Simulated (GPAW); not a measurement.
**SiRu: band structure with PBEsol**

Crystal: SiRu.

```
Ru Si
1.0
     2.91612    0.00000    0.00000
     0.00000    2.91612    0.00000
     0.00000    0.00000    2.91612
Ru Si
1 1
Cartesian
  0.0000 0.0000 0.0000
  1.4581 1.4581 1.4581
```

The cell comes from a database or a generator and needn't be the stable form of this composition.

```yaml
Program: GPAW 26.7.0
Task: band structure
Functional: PBEsol
Potentials_or_basis: PAW data sets generated in the run's folder for this functional
Cutoff: 600 eV
Basis: pw
k_mesh: 9 × 9 × 9
Occupations: fermi-dirac, width 0.05 eV
Spin: no spin polarisation
Maxiter: 150
Band_path: GXMGRX,MR
Band_points: 100
```

| Property | Result |
| --- | --- |
| Pressure | -0.2 GPa |
| Band gap along the path | none (metal or under the smearing width) |

Levels at the corners of the path, in eV from the Fermi level:
```tsv
point	band 8	band 9	band 10	band 11	band 12	band 13
Γ	-0.93	-0.93	-0.93	2.61	2.61	2.61
X	-3.36	-3.36	-0.59	1.10	5.39	8.86
M	-4.30	-2.52	-2.52	0.60	3.28	4.38
Γ	-0.93	-0.93	-0.93	2.61	2.61	2.61
R	-3.24	0.70	0.70	2.75	2.75	2.75
X	-3.36	-3.36	-0.59	1.10	5.39	8.86
M	-4.30	-2.52	-2.52	0.60	3.28	4.38
R	-3.24	0.70	0.70	2.75	2.75	2.75
```

Run time: 19 s on 1 thread of Intel(R) Xeon(R) 6975P-C (Granite Rapids), on a shared host, peak memory 0.22 GiB.
